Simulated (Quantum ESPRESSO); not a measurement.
Runs of Quantum ESPRESSO 7.5 on Si. The typed cell holds 1 atom: a = 2.663 Å, b = 2.615 Å, c = 2.488 Å, α = 88.18°, β = 90.31°, γ = 122.18°. This isn't the form of Si at room conditions, which is diamond.

```tsv
task	level	potentials or basis	cell	k mesh	cutoff (eV)	smearing	rVV10 parameter b	most ionic steps	forc conv thr	etot conv thr	ion dynamics	other keys	gap on the mesh (eV)	pressure (GPa)
relaxation of cell and atoms	revPBE+rVV10	SPMS 1.0 PBE	relaxed to 0.3 kbar	10 × 10 × 9	544	methfessel-paxton 0.05 eV	6.3	40	0.0004 Ry/bohr	1e-05 Ry	bfgs	-	none	0.0
single point	BLYP+D2	SG15 PBE 1.2	as given	12 × 12 × 11	544	fermi-dirac 0.2 eV	-	-	-	-	-	mixing_mode = local-TF	none	5.1
single point	PBE	SSSP 1.3 efficiency PBE	as given	12 × 12 × 11	748	fermi-dirac 0.05 eV	-	-	-	-	-	-	none	3.4
single point	PBE+D3	GBRV 1.5 PBE	as given	12 × 12 × 11	612	fermi-dirac 0.136 eV	-	-	-	-	-	-	none	(a)
projected density of states	PBE	PseudoDojo 0.4 SR PBEsol stringent	as given	12 × 12 × 11	490	cold 0.136 eV	-	-	-	-	-	-	none	2.4
```

Alike in all rows: no spin polarisation.

Task: Fill in the values left out.

Result: (a) 1.8.

Caveats: the potentials were made for another functional, which shifts forces and pressure (some runs); pairwise dispersion overbinds metals, which lowers pressure and volume (some runs); rVV10's parameter b was fitted to another functional (some runs).

A gap of «none» marks a metal or a gap under the smearing width.

Time and hardware: 5 timed runs behind this took 23 s to 3 min of wall time each (median 32 s), on one thread of Intel Xeon Platinum 8488C (Sapphire Rapids). Of these: BLYP+D2 single point, 23 s; PBE+D3 single point, 29 s; PBE single point, 32 s. Launch command of the longest: `OMP_NUM_THREADS=1 pw.x -in pw.in > pw.out`. The times give a sense of scale, and aren't a controlled comparison. The hosts were shared with other jobs.
